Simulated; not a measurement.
Runs of the program on BaAs2Ru2. Symmetry: I4/mmm, No. 139, tetragonal system. The conventional cell has a = 4.171 Å, b = 4.171 Å, c = 12.425 Å, α = 90.00°, β = 90.00°, γ = 90.00°. Around Ba (site symmetry 4/mmm) lie 8 As at 3.50 Å and 8 Ru at 3.74 Å. Ru (site symmetry -4m2) has 4 As at 2.42 Å as nearest neighbours. As (site symmetry 4mm) has 4 Ru at 2.42 Å as nearest neighbours. The cell is a database's computed one.

| task | level | spin | cell | k mesh | smearing | points for each segment of the path | gap on the mesh (eV) | pressure (GPa) | relaxed volume (Å³/atom) | largest force (eV/Å) |
| --- | --- | --- | --- | --- | --- | --- | --- | --- | --- | --- |
| relaxation of cell and atoms | PBE | off | relaxed | 9 × 9 × 9 | fermi-dirac 0.05 eV | - | none | 0.0 | 21.70 | - |
| band structure | LDA | off | as given | 9 × 9 × 9 | fermi-dirac 0.05 eV | 14 | none | -5.7 | - | 0.17 |
| band structure | PBE | SOC, no magnetisation | as given | 7 × 7 × 7 | fermi-dirac 0.05 eV | 14 | none | (a) | - | 0.39 |
| band structure | PBE | off | as given | 9 × 9 × 9 | fermi-dirac 0.05 eV | 14 | none | 1.6 | - | 0.40 |
| relaxation of cell and atoms | LDA | off | relaxed | 9 × 9 × 9 | fermi-dirac 0.05 eV | - | - | 0.0 | (b) | - |
| relaxation of cell and atoms | RPBE | off | relaxed | 9 × 9 × 9 | fermi-dirac 0.05 eV | - | none | 0.0 | 22.31 | - |
| band structure | LDA | SOC, no magnetisation | as given | 7 × 7 × 7 | fermi-dirac 0.05 eV | 14 | none | -5.7 | - | 0.17 |
| single point | PBE | off | as given | 9 × 9 × 9 | gaussian 0.011 eV | - | none | 1.6 | - | 0.39 |

Alike in all rows: potentials or basis built-in PAW; cutoff (eV) 420.

Estimate the missing entries.

(a) 1.5; (b) 20.19.

Caveats: the PAW data sets come from PBE, with cores solved anew for the run's functional, which leaves a small shift of forces and pressure (some runs); the plane-wave basis is chosen anew once the cell has moved, so the energies of steps on either side of that aren't comparable (some runs); spin-orbit coupling is left out, which moves the levels of the heavy elements (some runs).

A k mesh can miss the band edges, and rows without SOC leave out spin-orbit coupling on As, Ba, Ru.

A gap of «none» marks a metal or a gap under the smearing width.

Cost: 8 timed runs behind this (inputs of 5 atoms) needed 6.6 to 78 s of wall time each (median 17 s), on 2 threads of AMD EPYC 9R45 (Zen 5) or Intel Xeon Platinum 8488C (Sapphire Rapids). Among them: LDA band structure, 6.6 s; PBE single point, 7.8 s; RPBE cell relaxation, 16 s; LDA cell relaxation, 17 s; PBE band structure with spin-orbit coupling, 71 s; LDA band structure with spin-orbit coupling, 78 s. Launch command: `dft run input.yaml --threads 2 --pin off --max-ram 5632MiB --backend cpu --events-out ev --progress --plain --runs-dir out`. The times give a sense of scale, and aren't a controlled comparison. The hosts were shared, so the times are rough. The program was a development build.
